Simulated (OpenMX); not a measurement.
Here is an OpenMX 3.8.5 calculation.

Contents of GaNi.dat:

```
System.CurrrentDirectory             ./
System.Name                          GaNi
DATA.PATH                            ./DFT_DATA13
level.of.stdout                      1
level.of.fileout                     1
Species.Number                       2
<Definition.of.Atomic.Species
  Ga  Ga7.0-s3p2d2           Ga_PBE13
  Ni  Ni6.0H-s3p2d2          Ni_PBE13H
Definition.of.Atomic.Species>

Atoms.Number                         2
Atoms.SpeciesAndCoordinates.Unit     FRAC
<Atoms.SpeciesAndCoordinates
    1  Ga    0.0000000000    0.0000000000    0.0000000000   6.500  6.500
    2  Ni    0.5000000000    0.5000000000    0.5000000000   9.500  8.500
Atoms.SpeciesAndCoordinates>

Atoms.UnitVectors.Unit               Ang
<Atoms.UnitVectors
     2.8860000000    0.0000000000    0.0000000000
     0.0000000000    2.8860000000    0.0000000000
     0.0000000000    0.0000000000    2.8860000000
Atoms.UnitVectors>

scf.XcType                           GGA-PBE
scf.SpinPolarization                 on
scf.ElectronicTemperature            580.226
scf.energycutoff                     500.0
scf.maxIter                          160
scf.EigenvalueSolver                 band
scf.Kgrid                            9 9 9
scf.Mixing.Type                      rmm-diisk
scf.Init.Mixing.Weight               0.01
scf.Min.Mixing.Weight                0.001
scf.Max.Mixing.Weight                0.2
scf.Mixing.History                   40
scf.Mixing.StartPulay                15
scf.criterion                        1.0e-8
scf.stress.tensor                    on
MD.Type                              nomd
```

Potentials or basis: OpenMX 2013 PBE set, Ga7.0-s3p2d2, Ni6.0H-s3p2d2, grid cutoff 500 Ry.

Launch:

```bash
$ openmx GaNi.dat -nt 1 > GaNi.std
```

**Question.** Estimate the net moment.

**Answer.** 0.00 μB per cell.

**Question.** Predict the band gap on the k mesh.

**Answer.** None (metal or under the smearing width).

**Question.** Estimate the Mulliken charges.

**Answer.** Ga -0.02; Ni +0.02 e.

Caveat: the basis of atomic orbitals isn't converged, which shifts pressures, moduli and gaps.

Timing: the PBE single point behind this (2 atoms in its input) took 5.7 min on one thread of Arm Neoverse V1. The host was shared, so the time is rough.
